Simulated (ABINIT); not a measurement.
Runs of ABINIT 10.8.3 (patched build) on SiC (Moissanite 3C). Symmetry: F-43m, No. 216, cubic system. Conventional cell: a = 4.358 Å, b = 4.358 Å, c = 4.358 Å, α = 90.00°, β = 90.00°, γ = 90.00°. Si (site symmetry -43m) has 4 C at 1.89 Å as nearest neighbours. C (site symmetry -43m) is surrounded by 4 Si at 1.89 Å. 

| level | k mesh | smearing | share of exact exchange | thinning of the exchange mesh (fockdownsampling) | gap on the mesh (eV) |
| --- | --- | --- | --- | --- | --- |
| PBE0 | 6 × 6 × 6 | fermi-dirac 0.05 eV | 0.35 | 2 × 2 × 2 | 3.84 |
| PBE0 | 6 × 6 × 6 | fermi-dirac 0.05 eV | 0.5 | 2 × 2 × 2 | 4.93 |
| PBE0 | 6 × 6 × 6 | fermi-dirac 0.05 eV | 0.25 | 2 × 2 × 2 | (b) |
| PBE0 | 6 × 6 × 6 | fermi-dirac 0.05 eV | 0.15 | 2 × 2 × 2 | 2.42 |
| PBE0 | 6 × 6 × 6 | fermi-dirac 0.05 eV | 0.05 | 2 × 2 × 2 | 1.72 |
| HSE06 | 8 × 8 × 8 | fixed | - | - | (a) |

Alike in all rows: task single point; potentials or basis SG15 NC PBE v1.2; no spin polarisation; cell as given; cutoff (eV) 816.

Task: Fill in the values left out.

Result: (a) 2.32; (b) 3.13.

Caveats: exact exchange is summed on a coarse mesh, which widens gaps by tenths of an eV (some runs); Libxc's HSE differs a little from that of other programs (some runs).

A k mesh can miss the band edges.

Runs at the PBE level aren't shown here.

Wall-clock times with 2 atoms in the input: PBE0 single point (5 runs), 71 s to 5 min each on 4 MPI ranks; HSE06 single point, 14 min on 8 MPI ranks. They ran on Arm Neoverse V2. Launch command of the longest: `mpirun --bind-to none -np 8 abinit run.abi > log 2>&1`. This isn't a like-for-like benchmark. The hosts were shared, so the times are rough.
